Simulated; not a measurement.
# A series in volume scale on Ir

All results are calculated. Free energy against uniform scaling of the volume at fixed shape and fractions; periodic cell, basis, potentials, k mesh and filling as listed.

The cell before it is scaled or strained (space group P6_3/mmc, No. 194):
```
Ir
1.0
      2.7514     0.0000     0.0000
     -1.3757     2.3828     0.0000
      0.0000     0.0000     4.4623
Ir
2
Direct
  0.66667 0.33333 0.75000
  0.33333 0.66667 0.25000
```

Settings of every row: functional PBE; dispersion none; potentials PAW; wave cutoff 435.38 eV; density cutoff 1741.5 eV; k mesh 10x10x5; k shift 0x0x0; occupations fermi dirac; smearing width 0.3 eV; spin none; SCF threshold exponent -7.

Limits: coarse k mesh, up to 40 meV an atom off; stress loosely converged; wide smearing; no spin-orbit coupling, which can matter with elements this heavy; the cell comes from a prototype or a list of computed structures and needn't be the stable phase.

```
row  volume scale  V (Å³/atom)  pressure (GPa)  energy above lowest point (meV/atom)
  1          0.88       12.872            61.1                                 304.6
  2          0.92       13.457           36.33                                 128.6
  3          0.96       14.042            16.9                                  32.8
  4             1       14.627               ?                                     ?
  5          1.04       15.213          -10.23                                  16.5
  6          1.08       15.798           -19.5                                  71.5
  7          1.12       16.383          -26.65                                 156.3
```

Question: what pressure should row 4 give?

Worked fit of pressure. Take u = (V_r/V)^(2/3) − 1 with V_r = 14.627 Å³ an atom, which is twice the finite (Eulerian) strain; such expansions in the strain, on which the Birch-Murnaghan equation of state is built, carry the rest volume and the bulk modulus. The shown rows have u = 0.08895, 0.05715, 0.02758, -0.02585, -0.05005, -0.0728. Least squares give pressure = 1.683 + 503.79 × u + 1696.3 × u² + 1682 × u³ GPa; a parabola predicts inner rows, each left out in turn, worse (root mean square 0.31 against 0.0099 GPa). The rows lie off it by 0.00, 0.00, 0.00, 0.01, -0.01, 0.00. The pressure vanishes at u = -0.0034, or V = 14.7 Å³ an atom, and there the bulk modulus at fixed shape and fractions is B = −V dP/dV = (2/3)(1 + u) dP/du = 327 GPa. Letting shape and atoms relax would as a rule lower it, by much in layered, chain or molecular crystals. The withheld row has u = 0, so the fit gives 1.683 + 503.79 × (0) + 1696.3 × (0)² + 1682 × (0)³ = 1.68 GPa.

The calculation gave 1.67 GPa. The fit lies 0.01 GPa (0.011 % of the column's range) above it, one unit of the last digit.

The other values of row 4: energy above lowest point 0 meV/atom.

Time and hardware: 7 timed runs behind this (inputs of 2 atoms) needed 0.91 to 1.4 s of wall time each (median 1.1 s), on one thread (processor not recorded). The program was a development build.
